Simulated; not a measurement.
# La4Sb3, one structure, two calculations

Cell: a Materials Project structure (computed, not necessarily an observed phase), atoms as given.

```cif
data_La4Sb3
_symmetry_space_group_name_H-M 'I-43d'
_symmetry_Int_Tables_number 220
_cell_length_a 9.7205
_cell_length_b 9.7205
_cell_length_c 9.7205
_cell_angle_alpha 90.000
_cell_angle_beta 90.000
_cell_angle_gamma 90.000
loop_
_atom_site_label
_atom_site_type_symbol
_atom_site_symmetry_multiplicity
_atom_site_Wyckoff_symbol
_atom_site_fract_x
_atom_site_fract_y
_atom_site_fract_z
La La 16 c 0.9296 0.4296 0.0704
Sb Sb 12 a 0.0000 0.7500 0.1250
```

One atom of each set is listed; the run and its k-mesh use a cell of 14 atoms with edges of 8.42, 8.42, 8.42 Å.

First run. Method: Kohn–Sham DFT, PBE, plane waves and PAW, scalar-relativistic, 420 eV cutoff, Γ-centred 5×5×5 k-points, Fermi–Dirac smearing 0.05 eV.

| site | V_zz (10²¹ V/m²) | η |
| --- | --- | --- |
| La | -4.78 | 0.00 |
| Sb | 7.52 | 0.00 |

Second run. The same atoms and settings, except that the functional is r2SCAN and the cutoff is 500 eV.

(1) What does the second run give?

Answers

(1) 

```tsv
site	V_zz	η	change of V_zz
La	-5.06	0.00	-0.28
Sb	6.94	0.00	-0.58
```

The largest change of V_zz is on Sb, from 7.52 to 6.94. In per cent, |V_zz| changes by +6 on La, -8 on Sb (all sites that start above 2).

With no gap above 0.1 eV, as in a metal, the gradients can converge slowly in k. Without spin–orbit coupling (the program notes it for La and Sb) the gradients can shift by some per cent, and by up to a factor of two, as the program warns. With these PAW files V_zz is typically within 2 to 3 % of all-electron values, but misses above 10 % occur on Sb.

Timing: of two timed runs behind this (inputs of 14 atoms), the shorter needed 1.7 min of wall time and the longer 3.9 min, on one thread of Arm Neoverse V2. Launch command: `dft run input.yaml --threads 1 --pin off --max-ram 2560MiB --backend cpu --events-out ev --progress --plain --runs-dir out`. The hosts were shared, so the times are rough. The program was a development build.
